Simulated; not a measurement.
Superlattices of relaxed bulk ZnS (P6_3mc, 20.19 Å³/atom, gap on the mesh 2.08 eV) and ZnSe in the same structure; m/n counts planes of the exchanged element, first for ZnS. Cell and atoms are relaxed, and the formation energy counts from both relaxed end members.

Level of theory: DFT PBE, scalar-relativistic, plane waves, PAW.

Cutoff 420 eV; k points 12×12×2 on the computed 12-atom cell (Γ-centred); Gaussian smearing, width 0.02 eV; no spin polarisation.

Start (1/2 along [001]):

```yaml
crystal:
  lattice:
    - [3.98139, 0.00000, 0.00000]
    - [-1.99070, 3.44799, 0.00000]
    - [0.00000, 0.00000, 19.58449]
  atoms:
    - { symbol: Zn, position: [0.33333, 0.66667, 0.00174] }
    - { symbol: Zn, position: [0.66667, 0.33333, 0.16841] }
    - { symbol: S, position: [0.33333, 0.66667, 0.12659] }
    - { symbol: Se, position: [0.66667, 0.33333, 0.29326] }
    - { symbol: Zn, position: [0.33333, 0.66667, 0.33507] }
    - { symbol: Zn, position: [0.66667, 0.33333, 0.50174] }
    - { symbol: Se, position: [0.33333, 0.66667, 0.45993] }
    - { symbol: S, position: [0.66667, 0.33333, 0.62659] }
    - { symbol: Zn, position: [0.33333, 0.66667, 0.66841] }
    - { symbol: Zn, position: [0.66667, 0.33333, 0.83507] }
    - { symbol: Se, position: [0.33333, 0.66667, 0.79326] }
    - { symbol: Se, position: [0.66667, 0.33333, 0.95993] }
```

Q: What does the relaxation give?

A: The free energy falls by 10 meV/atom.

| Property | Result |
| --- | --- |
| formation energy (meV/atom) | 10.8 |
| volume (Å³/atom) | 22.41 |
| gap on the mesh (eV) | 1.30 |

Relaxed structure:
```yaml
crystal:
  lattice:
    - [3.98002, 0.00000, 0.00000]
    - [-1.99001, 3.44679, 0.00000]
    - [0.00000, 0.00000, 19.60519]
  atoms:
    - { symbol: Zn, position: [0.33333, 0.66667, 0.00665] }
    - { symbol: Zn, position: [0.66667, 0.33333, 0.16370] }
    - { symbol: S, position: [0.33333, 0.66667, 0.12708] }
    - { symbol: Se, position: [0.66667, 0.33333, 0.29070] }
    - { symbol: Zn, position: [0.33333, 0.66667, 0.33515] }
    - { symbol: Zn, position: [0.66667, 0.33333, 0.50665] }
    - { symbol: Se, position: [0.33333, 0.66667, 0.46171] }
    - { symbol: S, position: [0.66667, 0.33333, 0.62708] }
    - { symbol: Zn, position: [0.33333, 0.66667, 0.66370] }
    - { symbol: Zn, position: [0.66667, 0.33333, 0.83515] }
    - { symbol: Se, position: [0.33333, 0.66667, 0.79070] }
    - { symbol: Se, position: [0.66667, 0.33333, 0.96171] }
```

Time: 3 min on 2 threads of Intel(R) Xeon(R) Platinum 8488C (Sapphire Rapids), on a shared host, peak memory 1.1 GiB.